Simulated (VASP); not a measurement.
Input of a VASP 6.6.1 run:

File INCAR:

```
PREC = Accurate
ENCUT = 520
EDIFF = 1E-7
ISMEAR = 0
SIGMA = 0.05
LREAL = False
LASPH = True
NELM = 100
ALGO = Fast
ISIF = 2
LWAVE = False
LCHARG = False
GGA = CA
NBANDS = 24
```

KPOINTS

```
Automatic mesh
0
Gamma
  4 4 4
```

Contents of POSCAR:

```
CsI
1.0
    5.3596572933      0.0000000000      0.0000000000
    0.0000000000      7.5980617398      0.0000000000
    0.0000000000      0.0000000000      5.6561096992
Cs I
2 2
Direct
    0.0000000000      0.0000000000      0.2418158700
    0.5000000000      0.5000000000      0.7581841300
    0.0000000000      0.5000000000      0.2623462500
    0.5000000000      0.0000000000      0.7376537500
```

Potentials or basis: VASP PAW LDA potentials, release 64 (Cs_sv, I).

Command:

```sh
$ cat potpaw_LDA.64/Cs_sv/POTCAR potpaw_LDA.64/I/POTCAR > POTCAR
$ mpirun -np 1 vasp_std > vasp.out
```

Estimate the pressure.

-1.0 GPa.

Predict the band gap on the k mesh.

3.57 eV.

Forces on the atoms (eV/Å):
```
Cs   0.000  0.000  0.001
Cs   0.000  0.000 -0.001
I    0.000  0.000 -0.025
I    0.000  0.000  0.025
```

Caveat: spin-orbit coupling is left out, which moves the levels of the heavy elements. A k mesh can miss the band edges.

Time and hardware: the LDA single point behind this (4 atoms in its input) needed 1.7 min on one MPI rank of AMD EPYC 9R45 (Zen 5). The host was shared with other jobs, which can slow a run.
